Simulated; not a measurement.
**InSe: states over the whole Brillouin zone**

Aim: solve InSe self-consistently, get levels and band slopes on a dense mesh, and map the Fermi surface or, if there is a gap, the valleys at its edges.

The COD entry's cell or inner coordinates are ideal or old and differ from later refinements, so a difference from it is no clean test against experiment.

Method: DFT PBE, scalar-relativistic, plane waves, PAW; levels and slopes on a dense k mesh at the converged density.

**What was measured.**

“The Interaction of Hydrogen with the van der Waals Crystal γ-InSe”, 2020, pmc:7321205 reports, for a bulk crystal of InSe at 10 K: band gap 1.34 ± 0.002 eV (an exciton energy, a little under the gap).

The runs below are set against these values where they give the same quantity.

## (1) The structure to begin with

It takes space group R3m (No. 160, trigonal). Conventional cell: a = 4.000 Å, b = 4.000 Å, c = 25.320 Å, α = 90.00°, β = 90.00°, γ = 120.00°. In (site symmetry 3m) is surrounded by 3 Se at 2.64 Å and 1 In at 2.82 Å. In (site symmetry 3m) is surrounded by 3 Se at 2.63 Å and 1 In at 2.82 Å. Around Se (site symmetry 3m) lie 3 In at 2.64 Å. Se (site symmetry 3m) is surrounded by 3 In at 2.63 Å.

As a file:

```cif
data_structure
_symmetry_space_group_name_H-M 'P 1'
_symmetry_Int_Tables_number 1
_cell_length_a 8.7503
_cell_length_b 8.7503
_cell_length_c 8.7503
_cell_angle_alpha 26.425
_cell_angle_beta 26.425
_cell_angle_gamma 26.425
_cell_volume 116.95
loop_
_atom_site_label
_atom_site_type_symbol
_atom_site_fract_x
_atom_site_fract_y
_atom_site_fract_z
_atom_site_occupancy
In1 In 0.00000 0.00000 0.00000 1
In2 In 0.88860 0.88860 0.88860 1
Se1 Se 0.38350 0.38350 0.38350 1
Se2 Se 0.17190 0.17190 0.17190 1
```

The structure comes from the Crystallography Open Database and is not relaxed.

## (2) The run

input.yaml

```yaml
crystal:
  lattice:
    - [2.0, 1.15470054, 8.44]
    - [-2.0, 1.15470054, 8.44]
    - [0.0, -2.30940108, 8.44]
  atoms:
    - { symbol: In, position: [0.0, 0.0, 0.0] }
    - { symbol: In, position: [0.8886, 0.8886, 0.8886] }
    - { symbol: Se, position: [0.3835, 0.3835, 0.3835] }
    - { symbol: Se, position: [0.1719, 0.1719, 0.1719] }
basis:
  ecutwfc: 420
kpoints:
  mp_grid: { grid: [12, 12, 12] }
hamiltonian:
  xc: pbe
scf:
  occupations: { method: gaussian, width: 0.05 }
output:
  forces: true
  eigenvalues: true
  eigenstates:
    nscf_kmesh: { grid: [18, 18, 18] }
    top_band: c6
    de_dk: true
    localisation: true
  stress: true
checkpoint:
  write: ck
  compress: false
  write_wavefunctions: false
  write_every: 100000
```

Command:

```
> dft run input.yaml --threads 1 --pin off --max-ram 3072MiB --backend cpu --events-out ev --progress --plain --runs-dir out
```

The log of the run:

```text
Warning: RAYON_NUM_THREADS=1 ignored (pool sized by the plan → 1); use --threads N
basis.fft_grid_basis auto: the FFT boxes are laid along the combinations [[1, 0, -1], [0, 1, -1], [0, 0, 1]] of the cell's own vectors, 4.000, 4.000 and 8.750 Å long. The dense box has 27×27×60 points. Along the cell's own vectors, as sized, it would have 60×60×60, 4.94 times as many. Of the 6 symmetry operations that the crystal satisfies within crystal.symmetry.tolerance (time reversal apart; of a slab, those that keep its plane) the dense box along the cell's own vectors carries 6, and the one as laid loses 4 of those. basis.fft_grid_basis: typed keeps the cell's own vectors: state it where this run's energies or levels are differenced outside the engine with another run's, or held beside a run that keeps those vectors.
Engine: dft, x86_64-unknown-linux-gnu
Pseudopotentials: kind: paw
Pseudopotential: In, paw, valence charge 13, recommended cutoff 420 eV (normal), In.paw
Pseudopotential: Se, paw, valence charge 16, recommended cutoff 420 eV (normal), Se.paw
Functional definition: PBE
  parameter kappa = 0.804
  parameter beta = 0.06672455060314922
  exchange = pbe_x(kappa = kappa, mu = beta*pi^2/3)
  correlation = pbe_c(beta = beta)
Crystal: 4 atoms, lattice volume = 116.948 Å³
Basis set: ecut = 420 eV, 2309 PW (Γ), FFT grids on a1−a3, a2−a3, a3, exchange–correlation on 54×54×120 points (8 copies of the dense FFT grid, shifted against one another)
Bands: 35, of which v1, the nominal top of the filled ones, is band 29 counted from 1 (28 counted from 0)
Symmetry: 6 space group operations
Space group: R3m (ITA 160), of the structure as read, at distance tolerance 4.9e-5 Å
k-points: 189 of 1728 (time reversal used)
Non-local potential: In, projectors of the file, l = 0: 2, l = 1: 2, l = 2: 2, l = 3: 2
Non-local potential: Se, projectors of the file, l = 0: 2, l = 1: 2, l = 2: 3, l = 3: 1
PAW form: soft (Blöchl's): semilocal exchange-correlation on the pseudo side does not see the compensation charge
PAW one-centre angular grid: In, 590 points (default); XC on 64 Gauss nodes
PAW one-centre angular grid: Se, 590 points (default); XC on 64 Gauss nodes
Initial density: superposition of atomic densities (neutral atoms: chi_scale 0, normalization atom), corrected by the library's trained network
Initial wavefunctions: pseudopotential atomic-orbital guess
Functional: x = pbe(κ = 0.804, μ = 0.2195149727645171), c = pbe(β = 0.06672455060314922)
SCF iter   1: F=—  HF=-22135.871480 eV  |F-HF|=—  |Δ(HF+E_count)|=         —  Δρ=1.74e-3  dr2=1.09e-2  ethr=1.77e-3  ⟨swp⟩=6.7  Hψ=26977  notcnv=0
preconditioner: auto → Resta (q_TF=auto, 2.427 Å⁻¹)  ε∞=3.3  [insulator: Δε(μ)=0.436 eV  Ē_g=13.994 eV  σ=0.050 eV  W_gap=1.00  n_scr=30 (ndim 8)  ℏωp=21.2 eV  f_vac=0.086  D(μ)=0.00/eV (n_scr^D=0)  ε∞_Penn≈3.3]
SCF iter   2: F=—  HF=-22135.867238 eV  |F-HF|=—  |Δ(HF+E_count)|=   4.24e-3  Δρ=7.94e-4  dr2=6.35e-4  ethr=1.87e-5  ⟨swp⟩=2.0  Hψ=12348  notcnv=0  defer=156
SCF iter   3: F=—  HF=-22135.867256 eV  |F-HF|=—  |Δ(HF+E_count)|=   1.76e-5  Δρ=3.89e-4  dr2=1.65e-4  ethr=1.10e-6  ⟨swp⟩=2.0  Hψ=9749  notcnv=0  defer=156
SCF iter   4: F=—  HF=-22135.867350 eV  |F-HF|=—  |Δ(HF+E_count)|=   9.44e-5  Δρ=1.03e-4  dr2=1.48e-5  ethr=2.85e-7  ⟨swp⟩=2.7  Hψ=9378  notcnv=0  defer=156
SCF iter   5: F=—  HF=-22135.867349 eV  |F-HF|=—  |Δ(HF+E_count)|=   1.12e-6  Δρ=2.62e-5  dr2=1.69e-6  ethr=2.55e-8  ⟨swp⟩=2.0  Hψ=11873  notcnv=0  defer=156
SCF iter   6: F=—  HF=-22135.867352 eV  |F-HF|=—  |Δ(HF+E_count)|=   2.52e-6  Δρ=9.01e-6  dr2=1.33e-7  ethr=2.91e-9  ⟨swp⟩=2.0  Hψ=11873  notcnv=0  defer=156
SCF iter   7: F=—  HF=-22135.867352 eV  |F-HF|=—  |Δ(HF+E_count)|=   2.12e-7  Δρ=1.99e-6  dr2=5.39e-9  ethr=2.30e-10  ⟨swp⟩=2.0  Hψ=8093  notcnv=0  defer=156
SCF iter   8: F=—  HF=-22135.867352 eV  |F-HF|=—  |Δ(HF+E_count)|=   8.97e-9  Δρ=6.96e-7  dr2=9.44e-10  ethr=9.28e-12  ⟨swp⟩=2.0  Hψ=11873  notcnv=0  defer=156
SCF iter   9: F=—  HF=-22135.867352 eV  |F-HF|=—  |Δ(HF+E_count)|=  4.00e-11  Δρ=2.42e-7  dr2=9.30e-11  ethr=1.63e-12  ⟨swp⟩=2.0  Hψ=11873  notcnv=0  defer=156
SCF iter  10: F=-22135.867352 eV  HF=-22135.867352 eV  |F-HF|=7.28e-12  |Δ(HF+E_count)|=  7.28e-11  Δρ=8.32e-8  dr2=9.80e-12  ethr=1.00e-12  ⟨swp⟩=10.3  Hψ=34692  notcnv=0
SCF 1 converged in 10 iterations: F = -22135.867352 eV  dr2 = 9.80e-12
NSCF: frozen V_eff on 580 k-points
SCF converged after 10 iterations
Free energy (F): -22135.867352 eV
Harris-Foulkes:  -22135.867352 eV  (|F-HF|=7.28e-12)
Internal energy: -22135.867352 eV  (E = F + TS)
E sigma→0 (E₀):  -22135.867352 eV
Fermi energy:    7.500200 eV
--- Per-component energies (eV) ---
  E_band       = -912.735165
  E_kinetic    = 723.446952
  E_local      = -7917.539358  (includes V_loc(G=0)·N_el)
  E_nonlocal   = -457.100323
  E_hartree    = 3651.284480
  E_xc         = -639.045314
  E_vxc        = -394.938243  (∫ρ·V_xc dr)
  E_paw        = -12132.708820  (= ΣΔE_a)
  E_vpaw       = -169.171972  (= ΣTr[D̂ρ^β])
  E_aug_tail   = -0.001156  (compensation charges beyond the density's cutoff)
  E_ewald      = -5364.203814
  E_smearing   = -0.000000  (= −TS)
  E_closure    = -0.000000  (closes the sum)
  Σ components = -22135.867352   (vs F -22135.867352, Δ=0.00e0)
--- Forces (eV/Å), atoms counted from 1 ---
  atom   1  In     0.00000000    -0.00000000    -0.35002341
  atom   2  In     0.00000000    -0.00000000     0.36556052
  atom   3  Se     0.00000000     0.00000000     0.24274435
  atom   4  Se     0.00000000     0.00000000    -0.25828137
  max |Σ_I F_I| component: 8.40e-8 eV/Å
--- Stress (GPa, compression-positive) ---
        3.142813       0.000000       0.000000
        0.000000       3.142813       0.000000
       -0.000000       0.000000       1.955493
  P = ⅓ Tr σ = 2.7470 GPa (27.470 kbar)
--- Band table (eV; the first three rows and the last of 189) ---
  k-point 0: bands = ["-40.1881", "-40.1881", "-40.1798", "-40.1798", "-40.1587", "-40.1587", "-40.1520", "-40.1520", "-40.1477", "-40.1415", "-7.4961", "-7.3268", "-7.3268", "-7.2545", "-7.2545", "-7.2315", "-7.2315", "-7.0646", "-7.0646", "-7.0617", "-6.2781", "-5.8784", "0.9893", "3.8413", "5.7710", "5.9750", "5.9750", "6.0679", "6.0679", "8.9776", "9.3882", "11.6843", "11.6843", "12.4645", "12.7784"]
  k-point 1: bands = ["-40.1880", "-40.1880", "-40.1798", "-40.1798", "-40.1587", "-40.1587", "-40.1520", "-40.1520", "-40.1477", "-40.1415", "-7.4979", "-7.3551", "-7.3249", "-7.2875", "-7.2493", "-7.2334", "-7.2284", "-7.0908", "-7.0652", "-7.0234", "-6.1962", "-5.8110", "1.0415", "3.7236", "5.3778", "5.7663", "5.8813", "5.9925", "6.1184", "9.1697", "9.7795", "11.2719", "11.7585", "12.3812", "12.6734"]
  k-point 2: bands = ["-40.1880", "-40.1880", "-40.1798", "-40.1797", "-40.1587", "-40.1587", "-40.1520", "-40.1520", "-40.1477", "-40.1415", "-7.5131", "-7.4073", "-7.3620", "-7.3212", "-7.2386", "-7.2353", "-7.2189", "-7.1058", "-7.0668", "-6.9848", "-5.9795", "-5.6279", "1.1754", "3.3534", "4.5643", "5.4312", "5.6542", "5.7876", "6.2312", "9.4200", "10.0412", "11.0173", "11.8382", "11.9201", "13.0819"]
  k-point 188: bands = ["-40.1881", "-40.1881", "-40.1798", "-40.1798", "-40.1587", "-40.1587", "-40.1520", "-40.1520", "-40.1477", "-40.1415", "-7.4958", "-7.3270", "-7.3270", "-7.2544", "-7.2544", "-7.2315", "-7.2315", "-7.0706", "-7.0645", "-7.0645", "-6.1359", "-6.0277", "1.3377", "2.9475", "5.9072", "5.9072", "6.1421", "6.1421", "7.2792", "7.7212", "9.4492", "11.6019", "11.6019", "12.9027", "12.9027"]
--- Fermi surface from the table of eigenstates not read: on its mesh, or on one of the eight of every second point, the electrons fill whole bands (an insulator's do; a metal wants a denser output.eigenstates.nscf_kmesh) ---
```

Wall time 2 min (1 thread of Intel Xeon 6975P-C (Granite Rapids), shared host); peak memory 1.3 GiB.

The time includes the short passes below, which read the saved density.

## (3) What the table of eigenstates holds

Levels at named points, in eV from the valence-band top, on the 18×18×18 mesh:

```csv
band,Γ,T,L,F,lowest,highest
29,-1.21,0.00,-1.67,-1.50,-1.77,0.00
30,1.70,0.44,1.22,1.19,0.44,2.43
```

## (4) Curvature at the band extrema

A second pass solves small stars of points around each extremum from the saved density; its log was not kept.

input.yaml

```yaml
crystal:
  lattice:
    - [2.0, 1.15470054, 8.44]
    - [-2.0, 1.15470054, 8.44]
    - [0.0, -2.30940108, 8.44]
  atoms:
    - { symbol: In, position: [0.0, 0.0, 0.0] }
    - { symbol: In, position: [0.8886, 0.8886, 0.8886] }
    - { symbol: Se, position: [0.3835, 0.3835, 0.3835] }
    - { symbol: Se, position: [0.1719, 0.1719, 0.1719] }
basis:
  ecutwfc: 420
kpoints:
  mp_grid: { grid: [12, 12, 12] }
hamiltonian:
  xc: pbe
scf:
  occupations: { method: gaussian, width: 0.05 }
checkpoint:
  read: start.run
  post_process_only: true
output:
  eigenstates:
    kpoints:
      - [-0.5, -0.5, -0.5]
      - [-0.4961803, -0.5038197, -0.5]
      - [-0.5038197, -0.4961803, -0.5]
      - [-0.4977947, -0.4977947, -0.5044106]
      - [-0.5022053, -0.5022053, -0.4955894]
      - [-0.4838808, -0.4838808, -0.4838808]
      - [-0.5161192, -0.5161192, -0.5161192]
      - [-0.5, -0.5, -0.5]
      - [-0.4961803, -0.5038197, -0.5]
      - [-0.5038197, -0.4961803, -0.5]
      - [-0.4977947, -0.4977947, -0.5044106]
      - [-0.5022053, -0.5022053, -0.4955894]
      - [-0.4838808, -0.4838808, -0.4838808]
      - [-0.5161192, -0.5161192, -0.5161192]
      - [0.0, -0.5, -0.5]
      - [0.0038197, -0.5038197, -0.5]
      - [-0.0038197, -0.4961803, -0.5]
      - [0.0022053, -0.4977947, -0.5044106]
      - [-0.0022053, -0.5022053, -0.4955894]
      - [0.0161192, -0.4838808, -0.4838808]
      - [-0.0161192, -0.5161192, -0.5161192]
      - [0.0, 0.0, 0.5]
      - [0.0038197, -0.0038197, 0.5]
      - [-0.0038197, 0.0038197, 0.5]
      - [0.0022053, 0.0022053, 0.4955894]
      - [-0.0022053, -0.0022053, 0.5044106]
      - [0.0161192, 0.0161192, 0.5161192]
      - [-0.0161192, -0.0161192, 0.4838808]
    top_band: c6
    de_dk: true
```

Valence band: one maximum at T, principal masses 0.051, 2.59 and 2.59 mₑ.

Conduction band: one minimum at T, principal masses 0.053, 0.12 and 0.12 mₑ; three equivalent minima at F, 0.75 eV above the edge, principal masses 0.23, 0.27 and 0.94 mₑ; three equivalent minima at L, 0.78 eV above the edge, principal masses 0.25, 0.29 and 1.52 mₑ.

## (5) Outcome

| quantity | value |
| --- | --- |
| gap | 0.44 eV, direct |
| valence top | one maximum at T, principal masses 0.051, 2.59 and 2.59 mₑ |
| conduction bottom | one minimum at T, principal masses 0.053, 0.12 and 0.12 mₑ |

**Reading.** The gap is direct, 0.44 eV at this level of theory (semilocal functionals give gaps that are too small). Measured gap of InSe: 1.34 eV (an exciton energy, a little under the gap; 10 K; “The Interaction of Hydrogen with the van der Waals Crystal γ-InSe”, 2020, pmc:7321205). This calculation gives 0.44 eV (-0.90 eV). 2 values of this kind are on record (1.25 to 1.34 eV); this one was drawn at random, those with a stated uncertainty first. The geometry is not relaxed, and temperature is missing. Spin-orbit coupling is left out; with In it can split, shift or remove band edges.
